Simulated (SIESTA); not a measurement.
# SnO2 in SIESTA: the effect of strain zz

SnO2:

```
CELL_PARAMETERS angstrom
-3.24890 3.41447 3.27746
3.24890 -3.41447 3.27746
3.24890 3.41447 -3.27746
ATOMIC_POSITIONS crystal
Sn 0.50000 0.00000 0.00000
Sn 0.50000 0.50000 0.50000
Sn 0.00360 0.75360 0.25000
Sn 0.99640 0.24640 0.75000
O 0.80650 0.80377 0.49728
O 0.80650 0.30922 0.00272
O 0.30244 0.24594 0.05649
O 0.68944 0.24594 0.44350
O 0.31056 0.75406 0.55649
O 0.19350 0.69078 0.99728
O 0.69756 0.75406 0.94351
O 0.19350 0.19623 0.50272
```

Measurements of this composition are mostly on another form, of space group No. 136.

The cell isn't the ideal one: cell strained along z.

Alike in all runs:

```yaml
Program: SIESTA 5.4.2
Task: single point
Functional: PBE
Potentials_or_basis: PseudoDojo 0.4 standard (PBE files)
Basis: DZP (energy shift 0.003 Ry; two zetas on semicore shells)
Grid_cutoff: 800 Ry
Energy_shift: 0.003 Ry
k_mesh: 4 × 4 × 4
Occupations: fermi-dirac, width 0.05 eV
Spin: no spin polarisation
```

```tsv
strain zz	gap on the mesh (eV)	pressure (GPa)	largest force (eV/Å)
-0.04	0.74	13.1	0.26
-0.02	0.54	8.6	0.11
-0.01	?	?	?
0	0.36	4.8	0.06
0.01	0.28	3.1	0.09
0.02	0.20	1.6	0.14
0.04	0.05	-1.0	0.21
```

Task: What does the run with strain zz -0.01 give?

Result: gap on the mesh 0.45 eV; pressure 6.6 GPa; largest force 0.07 eV/Å.

Worked out: A parabola through the other rows of the gap on the mesh, of slope -9.01 eV per unit of strain zz there, gives 0.45 eV, against the run's 0.45. A parabola through the other rows of the pressure, of slope -192 GPa per unit of strain zz there, gives 6.6 GPa, against the run's 6.6. A parabola through the other rows of the largest force, of slope -2.33 eV/Å per unit of strain zz there, gives 0.09 eV/Å, against the run's 0.07.

Caveats: spin-orbit coupling is left out, which moves the levels of the heavy elements; the basis of atomic orbitals isn't converged, which shifts pressures, moduli and gaps.

Run times: 7 timed runs behind this (PBE single point; inputs of 12 atoms) took 3 to 3.3 min of wall time each (median 3.1 min), on one thread of Intel Xeon 6975P-C (Granite Rapids). Launch command of the longest: `siesta < SnO2.fdf > SnO2.out 2>&1`. The hosts were shared with other jobs.
